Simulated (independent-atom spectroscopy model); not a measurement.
**Ion backscattering of LiGaGe**

Material: LiGaGe, density 4.841 g/cm³ (from a cell in the Crystallography Open Database). Simulated ion backscattering from a thin film (Rutherford cross sections with L'Ecuyer screening, mean atomic weights, no energy loss or resonances); ideal resolution, and atoms about as light as the ion give no peak.

Conditions: 1 MeV ⁴He ions, scattering angle 150°.

| energy (keV) | assignment | relative intensity | kinematic factor | cross section (b/sr) |
| --- | --- | --- | --- | --- |
| 84 | Li | 0.43 | 0.0844 | 0.0261 |
| 807 | Ga | 93.8 | 0.8069 | 5.63 |
| 814 | Ge | 100.0 | 0.8139 | 6.00 |

Q: How do the shares of the listed intensity compare with the atomic fractions?

A: Ge: 51.5 % of the intensity, 33.3 % of the atoms; Ga: 48.3 % of the intensity, 33.3 % of the atoms; Li: 0.2 % of the intensity, 33.3 % of the atoms. The Rutherford cross section grows roughly as Z².
